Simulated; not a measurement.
The following input was run with an electronic-structure code.

```yaml
crystal:
  lattice:
    - [1.9881641698, 1.1478671186, 6.4980656041]
    - [-1.9881641698, 1.1478671186, 6.4980656041]
    - [0.0, -2.2957342373, 6.4980656041]
  atoms:
    - { symbol: Ga, position: [0.9974648976, 0.9974648976, 0.9974648976] }
    - { symbol: Ga, position: [0.5026352226, 0.5026352226, 0.5026352226] }
    - { symbol: P, position: [0.6250471332, 0.6250471332, 0.6250471332] }
    - { symbol: As, position: [0.1248527366, 0.1248527366, 0.1248527366] }
basis:
  ecutwfc: 420
kpoints:
  mp_grid: { grid: [12, 12, 12] }
  band_path:
    path:
      - [[0.0, 0.0, 0.0], [-0.5, -0.5, -0.5], [-0.5, -0.18746956, -0.81253044]]
      - [[-0.18746956, 0.18746956, -0.5], [0.0, 0.0, -0.5], [0.0, 0.0, 0.0], [0.0, 0.34373478, -0.34373478]]
      - [[-0.34373478, 0.0, -0.65626522], [-0.5, 0.0, -0.5], [0.0, 0.0, 0.0]]
    npoints: 14
hamiltonian:
  xc: pbe
scf:
  occupations: { method: gaussian, width: 0.02 }
  n_extra_bands: 10
output:
  forces: true
  stress: true
  eigenvalues: true
  populations: true
  dos: { projected: true, de: 0.02, nscf_kmesh: { grid: [18, 18, 18] } }
  bader: true
  write_density: true
  write_potential: true
  elf: true
  volumetric_format: npy
```

Launched with
```bash
dft run input.yaml --threads 1 --pin off --max-ram 2560MiB --backend cpu --events-out ev --progress --plain --runs-dir out
```

All numbers below come from an electronic-structure code, DFT PBE, scalar-relativistic, plane waves, PAW.

Part of what the program printed, abridged (final results; tables in files aren't shown):

```
SCF 1 converged in 7 iterations: F = -13179.377487 eV  dr2 = 4.17e-8
  Residual-converged pass: ⟨swp⟩=1.0  Hψ=6996  notcnv=0  max |occ|·‖R‖ = 7.0e-9 eV (tolerance 1.0e-8 eV) dr2=4.17e-8  dr2_onsite=9.25e-9  max |Δocc| = 4.7e-153
SCF converged after 7 iterations
Free energy (F): -13179.377487 eV
Harris-Foulkes:  -13179.377486 eV  (|F-HF|=8.00e-8)
Internal energy: -13179.377487 eV  (E = F + TS)
E sigma→0 (E₀):  -13179.377487 eV
Fermi energy:    7.629917 eV
--- Per-component energies (eV) ---
  E_band       = -391.422003
  E_kinetic    = 403.447823
  E_local      = -6457.465893  (includes V_loc(G=0)·N_el)
  E_nonlocal   = 213.010567
  E_hartree    = 3151.945062
  E_xc         = -278.083275
  E_vxc        = -254.972931  (∫ρ·V_xc dr)
  E_paw        = -6383.026723  (= ΣΔE_a)
  E_vpaw       = -599.326574  (= ΣTr[D̂ρ^β])
  E_aug_tail   = -0.000181  (compensation charges beyond the density's cutoff)
  E_ewald      = -3829.204866
  E_smearing   =  0.000000  (= −TS)
--- Forces (eV/Å), atoms counted from 1 ---
  atom   1  Ga     0.00000000     0.00000000     0.00058260
  atom   2  Ga     0.00000000     0.00000000    -0.00157758
  atom   3  P      0.00000000     0.00000000    -0.00225190
  atom   4  As     0.00000000     0.00000000     0.00326087
--- Stress (GPa, compression-positive) ---
       -0.002094       0.000000       0.000000
        0.000000      -0.002094       0.000000
        0.000000       0.000000      -0.002030
  P = ⅓ Tr σ = -0.0021 GPa (-0.021 kbar)
--- Band table (eV; the first three rows and the last of 189) ---
  k-point 0: bands = ["-27.7095", "-27.7063", "-27.7063", "-27.6974", "-27.6974", "-7.5536", "-7.5005", "-7.5005", "-7.4367", "-7.4367", "-7.3812", "-7.3384", "-7.3384", "-7.2706", "-7.2706", "-5.1694", "-3.3593", "0.7397", "6.0120", "6.0120", "7.1468", "7.2664", "7.2664", "7.9931", "8.4103", "10.9324", "10.9324", "11.0140", "11.8907", "11.8907", "15.0535", "15.2632", "16.9671"]
  k-point 1: bands = ["-27.7095", "-27.7063", "-27.7063", "-27.6974", "-27.6974", "-7.5535", "-7.5028", "-7.4986", "-7.4376", "-7.4363", "-7.3810", "-7.3402", "-7.3366", "-7.2718", "-7.2706", "-5.0944", "-3.3089", "0.7845", "5.4254", "5.9181", "6.3117", "7.0126", "7.0811", "8.7024", "9.0378", "10.8320", "11.1915", "11.2509", "11.7575", "12.1303", "15.2796", "15.6139", "16.2974"]
  k-point 2: bands = ["-27.7093", "-27.7064", "-27.7062", "-27.6975", "-27.6972", "-7.5544", "-7.5079", "-7.4935", "-7.4399", "-7.4349", "-7.3827", "-7.3426", "-7.3317", "-7.2748", "-7.2704", "-4.8741", "-3.1667", "0.8948", "4.4277", "5.0430", "5.6881", "6.6321", "6.6608", "9.4030", "9.7469", "10.6791", "11.6485", "11.8174", "12.1555", "12.7690", "15.0526", "15.3626", "16.5186"]
  k-point 188: bands = ["-27.7095", "-27.7063", "-27.7063", "-27.6974", "-27.6974", "-7.5482", "-7.4994", "-7.4994", "-7.4354", "-7.4354", "-7.3909", "-7.3404", "-7.3404", "-7.2711", "-7.2711", "-4.5974", "-4.3332", "3.0893", "3.3827", "6.2310", "6.2310", "6.8497", "6.8497", "8.6059", "9.0825", "11.5750", "11.5750", "12.0510", "12.0510", "12.8527", "13.3868", "15.8464", "15.8464"]
--- Löwdin populations: 4 sites ---
  site symbol q [e]
     0     Ga     12.9315
     1     Ga     12.9530
     2      P      5.0064
     3     As     15.0194
  spilling = 0.001953 (of n_electrons = 46.000000)
--- Bader charges: 4 sites ---
  site symbol charge [e]  shift [e]
     0     Ga      0.8004     0.0004
     1     Ga      0.7145     0.0006
     2      P     -0.8258     0.0006
     3     As     -0.6892     0.0004
  estimated error of the sums over rays = 4.7e-4 e
```

Self-consistency was reached.

Time: 5.3 min on 1 thread of Intel(R) Xeon(R) Processor @ 2.70GHz (shared host), peak memory 1.2 GiB.